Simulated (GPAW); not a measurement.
# TiS (P-6m2) in GPAW: single point with LDA+U

Aim: the single point of TiS with LDA+U.

All numbers are computed with GPAW 26.7.0; they aren't measurements. Logs are shortened: lines on timing, memory, paths and dates and some standing lists are left out, and cuts for length are marked. The log counts tension as positive stress, the text compression.

## (1) Starting point

The structure is hexagonal, space group P-6m2 (No. 187). The conventional cell has a = 3.267 Å, b = 3.267 Å, c = 3.217 Å, α = 90.00°, β = 90.00°, γ = 120.00°. Ti (site symmetry -6m2) is surrounded by 6 S at 2.48 Å. Around S (site symmetry -6m2) lie 6 Ti at 2.48 Å.

The cell comes from a database or a generator and needn't be the stable form of this composition.

## (2) Single point, LDA+U

run.py

```python
from ase.dft.bandgap import bandgap
from ase.io import read, write
from ase.units import GPa
from gpaw import GPAW, PW, setup_paths

setup_paths.insert(0, '.')

atoms = read('POSCAR')

calc = GPAW(mode=PW(500),
            xc='LDA',
            kpts={'size': (8, 8, 7), 'gamma': True},
            occupations={'name': 'fermi-dirac', 'width': 0.05},
            setups={'Ti': ':d,4.0'},
            nbands=19,
            maxiter=120,
            txt='gpaw.txt')
atoms.calc = calc
energy = atoms.get_potential_energy()
forces = atoms.get_forces()
stress = atoms.get_stress()
calc.write('gs.gpw')
write('result.traj', atoms)
print(f'Energy: {energy:.6f} eV')
print('Forces (eV/A):')
print(forces.round(4))
print('Stress (GPa):', (stress / GPa).round(3))
print('Fermi level:', round(calc.get_fermi_level(), 4), 'eV')
print(f'Gap: {bandgap(calc)[0]:.4f} eV, direct: {bandgap(calc, direct=True)[0]:.4f} eV')
```

POSCAR

```
TiS
1.0
    3.2671707815      0.0000000000      0.0000000000
   -1.6335853908      2.8294528953      0.0000000000
    0.0000000000      0.0000000000      3.2170621100
Ti S
1 1
Direct
    0.6666666667      0.3333333333      0.0000000000
    0.0000000000      0.0000000000      0.5000000000
```

Potentials or basis: PAW data sets generated in the run's folder for this functional, pw.

Command:

```bash
$ gpaw-setup -f LDA S Ti
$ OMP_NUM_THREADS=1 python run.py
```

gpaw.txt:

```text
__  _  _
 | _ |_)|_||  |
 |__||  | ||/\| - 26.7.0

Input parameters:
  mode=PW(ecut=500.0),
  kpts=MonkhorstPack(size=(8, 8, 7), gamma=True),
  maxiter=120,
  nbands=19,
  occupations=Occupations(name='fermi-dirac', width=0.05),
  setups={'Ti': ':d,4.0'},
  xc=XC(name='LDA')

Diagonalizing LCAO Hamiltonian
Converting LCAO to pw mode

       S

            Ti

Atoms  # Å, Bohr magnetons
|   | symbol |        x |        y |        z |    initial magnetic moments |
|---|--------|----------|----------|----------|-----------------------------|
| 0 |     Ti | 1.633585 | 0.943151 | 0.000000 | ( 0.0000,  0.0000,  0.0000) |
| 1 |      S | 0.000000 | 0.000000 | 1.608531 | ( 0.0000,  0.0000,  0.0000) |

Unit cell  # Å
| periodic |         x |        y |        z |  lengths |     angles |
|----------|-----------|----------|----------|----------|------------|
|      yes |  3.267171 | 0.000000 | 0.000000 | 3.267171 |  90.000000 |
|      yes | -1.633585 | 2.829453 | 0.000000 | 3.267171 |  90.000000 |
|      yes |  0.000000 | 0.000000 | 3.217062 | 3.217062 | 120.000000 |

Number of symmetries: 12
Symmetry operations  # r_c * U_cc + t_c -> r_c
|    | kind |            matrix            |
|----|------|------------------------------|
|  0 |  σ   |  1, 1, 0,  0,-1, 0,  0, 0, 1 |
|  1 |  C2  |  1, 1, 0,  0,-1, 0,  0, 0,-1 |
|  2 |  E   |  1, 0, 0,  0, 1, 0,  0, 0, 1 |
|  3 |  σ   |  1, 0, 0,  0, 1, 0,  0, 0,-1 |
|  4 |  C3  |  0, 1, 0, -1,-1, 0,  0, 0, 1 |
|  5 |  S3  |  0, 1, 0, -1,-1, 0,  0, 0,-1 |
|  6 |  σ   |  0,-1, 0, -1, 0, 0,  0, 0, 1 |
|  7 |  C2  |  0,-1, 0, -1, 0, 0,  0, 0,-1 |
|  8 |  σ   | -1, 0, 0,  1, 1, 0,  0, 0, 1 |
|  9 |  C2  | -1, 0, 0,  1, 1, 0,  0, 0,-1 |
| 10 |  C3  | -1,-1, 0,  1, 0, 0,  0, 0, 1 |
| 11 |  S3  | -1,-1, 0,  1, 0, 0,  0, 0,-1 |

BZ-sampling:
  Number of BZ points: 448
  Number of IBZ points: 40

  Monkhorst-Pack size: [8, 8, 7]
  Monkhorst-Pack shift: [0.0625, 0.0625, 0.0]

K-points  # in reciprocal-cell coordinates
|     |                                coordinates |     weight |
|-----|--------------------------------------------|------------|
|   0 | (  0.00000000,   0.00000000,   0.00000000) | 0.00223214 |
|   1 | (  0.00000000,   0.00000000,   0.14285714) | 0.00446429 |
|   2 | (  0.00000000,   0.00000000,   0.28571429) | 0.00446429 |
|   3 | (  0.00000000,   0.00000000,   0.42857143) | 0.00446429 |
|   4 | (  0.12500000,   0.00000000,   0.00000000) | 0.01339286 |
|   5 | (  0.12500000,   0.00000000,   0.14285714) | 0.02678571 |
|   6 | (  0.12500000,   0.00000000,   0.28571429) | 0.02678571 |
|   7 | (  0.12500000,   0.00000000,   0.42857143) | 0.02678571 |
|   8 | (  0.25000000,  -0.12500000,   0.00000000) | 0.01339286 |
|   9 | (  0.25000000,  -0.12500000,   0.14285714) | 0.02678571 |
| ... |                                            |            |
|  39 | (  0.50000000,   0.50000000,   0.42857143) | 0.01339286 |

Plane wave coefficients: 769
Cutoff: 500.0 eV

Spin-components: 1 (collinear spins)
Bands:           19
Projectors:      11
Spin-degeneracy: 2
Datatype:        complex128

Parallelization:
  kpt:    1
  domain: 1
  band:   1

Density:
  Valence electrons: 18.0
  Components: 1
  Grid points: [18 18 18]
  Charge: 0.0  # |e|

Potential:
  Grid points: [18 18 18]

species:
  Ti:
    name:    Titanium
    Z:       22.0
    valence: 12
    core:    10
    charge:  0.0  # [|e|]
    Hubbard: {U: 4.0,  # eV
              l: 2,
              scale: True}
    compensation charges:
      type: gauss
      rc: 0.38  # [Å]
      lmax: 2
    cutoffs:
      filter: 2.23  # [Å]
      core: 1.02  # [Å]
    projectors
    | kind |    occ | energy [eV] | rcut [Å] |
    |------|--------|-------------|----------|
    |   3s |  2.000 |     -62.257 |    1.270 |
    |   4s |  2.000 |      -4.593 |    1.270 |
    |   3p |  6.000 |     -38.791 |    1.058 |
    |   4p |  0.000 |      -1.536 |    1.058 |
    |   3d |  2.000 |      -4.463 |    1.058 |
    |    d |        |      22.748 |    1.058 |

    Using partial waves for Ti as LCAO basis

  S:
    name:    Sulfur
    Z:       16.0
    valence: 6
    core:    10
    charge:  0.0  # [|e|]
    compensation charges:
      type: gauss
      rc: 0.24  # [Å]
      lmax: 2
    cutoffs:
      filter: 1.77  # [Å]
      core: 1.66  # [Å]
    projectors
    | kind |    occ | energy [eV] | rcut [Å] |
    |------|--------|-------------|----------|
    |   3s |  2.000 |     -17.278 |    0.974 |
    |   3p |  4.000 |      -7.106 |    0.979 |
    |    s |        |       9.933 |    0.974 |
    |    p |        |      20.105 |    0.979 |
    |    d |        |       0.000 |    0.900 |

    Using partial waves for S as LCAO basis

Reference energy: -33998.532996  # eV

eigensolver:
  PPCG
  Converge bands: occupied
  niter=2

density mixing:
  MSR1-Mixer
  Pratt-step length: 0.05
  Maximum mixing coefficient: 0.75
  Old densities: 10
  SVD Regularization: 0.005
  Good broyden scale: 1.0
  Trust region scale: 1.0
  Backstep threshold: 4.0
  History deletion threshold: 6.0
  Fourier metric: weight=20.0, sigma=0.015

occupation numbers:
  Fermi-Dirac:
    width: 0.0500  # eV

poisson solver:
  ecut: 4000.0  # eV

xc functional:
  name: None

convergence criteria:
- Maximum [total energy] change in last 3 cyles: 0.0005 eV / valence electron
- Maximum integral of absolute [dens]ity change: 0.0001 electrons / valence electron
- Maximum integral of absolute [eigenst]ate change: 4e-08 eV^2 / valence electron
maximum number of iterations: 120

SCF iterations
|iter     | |      energy | eigst |  dens |
|---------|-|-------------|-------|-------|
|iter:   1| |  -12.633765 | +0.39 |       |
|iter:   2| |  -12.503698 | -2.14 | -1.17 |
|iter:   3| |  -12.175387 | -1.55 | -1.22 |
|iter:   4| |  -12.179362 | -3.21 | -1.71 |
|iter:   5| |  -12.186919 | -3.45 | -1.99 |
|iter:   6| |  -12.187905c| -4.34 | -2.67 |
|iter:   7| |  -12.188080c| -5.78 | -3.26 |
|iter:   8| |  -12.188135c| -6.12 | -3.65 |
|iter:   9| |  -12.188138c| -7.30 | -4.21c|
|iter:  10| |  -12.188138c| -8.13c| -4.83c|

Converged in 10 steps
Energy contributions relative to reference atoms: (reference = -33998.532996)

Energy contributions:
  Kinetic:           9.719967
  Coulomb:          -9.968220
  Zero:              0.049753
  External:          0.000000
  Xc:              -11.988157
  Entropy:          -0.002961
  Spinorbit:         0.000000
  ----------------------------
  Free energy:     -12.189619
  Extrapolated:    -12.188138

dipole moment: (-2.896972, -10.366888, -10.322741)  # |e|*Ang

Fermi level: 10.505
Eigenvalues  # (at kpt = [0.000, 0.000, 0.000])
| band index |      eig [eV] | occ [0-2] |
|------------|---------------|-----------|
|          0 |       -47.545 |     2.000 |
|          1 |       -24.140 |     2.000 |
|          2 |       -23.953 |     2.000 |
|          3 |       -23.953 |     2.000 |
|          4 |        -5.492 |     2.000 |
|          5 |         7.147 |     2.000 |
[... 9 lines left out ...]
|         15 |        18.489 |     0.000 |
|         16 |        18.489 |     0.000 |
|        ... |               |           |
|         18 |        23.939 |     0.000 |

No gap
No difference between direct/indirect transitions

Forces  # eV/Ang
|        x |        y |       z |
|----------|----------|---------|
| -0.00000 | -0.00000 | 0.00000 |  # Ti   0
|  0.00000 | -0.00000 | 0.00000 |  # S    1

Stress tensor  # eV/Ang^3
|        x |        y |        z |
|----------|----------|----------|
| 0.025813 | 0.000000 | 0.000000 |
| 0.000000 | 0.025813 | 0.000000 |
| 0.000000 | 0.000000 | 0.030798 |

# Writing to gs.gpw (mode='')
```

stdout:

```text
Energy: -12.188138 eV
Forces (eV/A):
[[-0. -0.  0.]
 [ 0. -0.  0.]]
Stress (GPa): [4.136 4.136 4.934 0.    0.    0.   ]
Fermi level: 10.5045 eV
Gap: 0.0000 eV, direct: 0.0000 eV
```

Wall time 28 s (1 thread of Intel Xeon Platinum 8259CL at 2.50GHz (Skylake/Cascade Lake), shared host); peak memory 0.14 GiB.

Results:

```yaml
Free_energy: -12.1896 eV
Pressure: -4.4 GPa
Band_gap_on_the_k_mesh: none (metal or under the smearing width)
```

Levels at points of the mesh, in eV from the Fermi level:
```tsv
k point	band 7	band 8	band 9	band 10	band 11	band 12
(0.00, 0.00, 0.00)	-3.36	-3.04	-2.40	1.65	1.65	2.50
(0.50, 0.50, 0.00)	-3.85	-3.30	-2.05	1.12	2.13	2.15
```

Caveat: the cutoff is short for stress and forces, so pressures can be off by a GPa or more; U without spin polarisation on a metal has little footing.
